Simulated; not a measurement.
Fe2O3 (Hematite):

```xyz
10
Lattice="2.5190 1.4543 4.5907 -2.5190 1.4543 4.5907 0.0000 -2.9087 4.5907" Properties=species:S:1:pos:R:3 pbc="T T T"
Fe    0.0000    0.0000    4.8932
Fe    0.0000    0.0000    1.9928
Fe    0.0000    0.0000    8.8788
Fe    0.0000    0.0000   11.7792
O     0.7706   -1.5740    8.0337
O    -1.7484    0.1197    8.0337
O     0.9779    1.4543    8.0337
O    -0.7706    1.5740    5.7383
O     1.7484   -0.1197    5.7383
O    -0.9779   -1.4543    5.7383
```

```yaml
Program: an electronic-structure code
Task: relaxation of cell and atoms
Functional: PBEsol
Potentials_or_basis: built-in PAW
Cutoff: "420 eV (not typed: the program's choice for these potentials)"
k_mesh: 7 × 7 × 7
Occupations: fermi-dirac, width 0.05 eV
Spin: collinear spin, ferromagnetic start
Starting_moments: "[3.0, 3.0, 3.0, 3.0, 0.0, 0.0, 0.0, 0.0, 0.0, 0.0] μB"
```

At the start: volume 10.09 Å³/atom.

How do energy, volume and symmetry change on relaxing?

It ends after 11 steps and the volume is 8.40 Å³/atom (-16.7 %); space group R-3c (No. 167, to 0.05 Å); moment 4.00 μB per cell.

Step by step:
| step | energy change (eV) | largest force (eV/Å) | volume (Å³) |
| --- | --- | --- | --- |
| 1 | 0.0000 | 0.9474 | 100.91 |
| 2 | -0.5180 | 0.9238 | 97.32 |
| 3 | -1.7034 | 0.8213 | 85.43 |
| 4 | -1.8724 | 0.4332 | 85.84 |
| 5 | -1.9434 | 0.0250 | 83.22 |
| 6 | -1.9489 | 0.0291 | 84.26 |
| 7 | -1.9490 | 0.0105 | 84.25 |
| 8 | -1.9490 | 0.0001 | 84.25 |
| 9 | -1.9077 | 0.0025 | 84.25 |
| 10 | -1.9097 | 0.0014 | 84.04 |
| 11 | -1.9081 | 0.0015 | 84.04 |

Final structure:
```
Fe O
1.0
     2.34889    1.35613    4.39691
    -2.34889    1.35613    4.39691
     0.00000   -2.71226    4.39691
Fe O
4 6
Direct
  0.34537 0.34537 0.34537
  0.15463 0.15463 0.15463
  0.65463 0.65463 0.65463
  0.84537 0.84537 0.84537
  0.56391 0.25000 0.93609
  0.25000 0.93609 0.56391
  0.93609 0.56391 0.25000
  0.43609 0.75000 0.06391
  0.75000 0.06391 0.43609
  0.06391 0.43609 0.75000
```

Caveat: the volume moved by over 15 %; the plane-wave basis is chosen anew once the cell has moved, so the energies of steps on either side of that aren't comparable; the pressure holds a Pulay correction of +1.1 GPa for the finite cutoff; only a ferromagnetic start was run, and an antiferromagnetic order may lie lower in energy; the PAW data sets come from PBE, with cores solved anew for the run's functional, which leaves a small shift of forces and pressure.

Run time: the PBEsol cell relaxation behind this (10 atoms in its input) took 2.7 min of wall time on 4 threads of Arm Neoverse V2, with a peak memory of 0.8 GiB. Launch command: `dft run input.yaml --threads 4 --pin off --max-ram 11264MiB --backend cpu --events-out ev --progress --plain --runs-dir out`. The host was shared, so the time is rough. The program was a development build.
